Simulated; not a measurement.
Runs of the program on CsCaF3. It takes space group Pm-3m (No. 221, cubic). The conventional cell has a = 4.521 Å, b = 4.521 Å, c = 4.521 Å, α = 90.00°, β = 90.00°, γ = 90.00°. Around Cs (site symmetry m-3m) lie 12 F at 3.20 Å. Ca (site symmetry m-3m) has 6 F at 2.26 Å as nearest neighbours. Around F (site symmetry 4/mmm) lie 2 Ca at 2.26 Å. The cell comes from a database or a generator and needn't be the stable form of this composition.

```csv
task,level,cell,cutoff (eV),points for each segment of the path,gap on the mesh (eV),pressure (GPa),relaxed volume (Å³/atom)
relaxation of cell and atoms,PBEsol,relaxed,420,-,7.10,0.0,18.15
band structure,LDA,as given,420,14,6.83,-4.1,-
relaxation of cell and atoms,PBE,relaxed,420,-,6.93,0.0,19.20
band structure,r2SCAN,as given,500,14,8.03,(b),-
relaxation of cell and atoms,LDA,relaxed,420,-,7.31,0.0,(a)
band structure,PBEsol,as given,420,14,6.98,-0.9,-
```

Alike in all rows: potentials or basis built-in PAW; no spin polarisation; k mesh 6 × 6 × 6; smearing fermi-dirac 0.05 eV.

Task: Fill in the values left out.

Result: (a) 17.12; (b) -0.1.

Caveats: spin-orbit coupling is left out, which moves the levels of the heavy elements; the PAW data sets come from PBE, with cores solved anew for the run's functional, which leaves a small shift of forces and pressure (some runs); the plane-wave basis is chosen anew once the cell has moved, so the energies of steps on either side of that aren't comparable (some runs).

A k mesh can miss the band edges, and the runs leave out spin-orbit coupling on Cs.

Wall-clock times with 5 atoms in the input: PBEsol band structure, 1.4 s; LDA band structure, 1.8 s; LDA cell relaxation, 2.3 s; PBE cell relaxation, 2.5 s; PBEsol cell relaxation, 2.5 s; r2SCAN band structure, 3.1 s. They ran on 2 threads of AMD EPYC 9R45 (Zen 5). Each time covers all that its run computed. The hosts were shared, so the times are rough. The program was a development build.
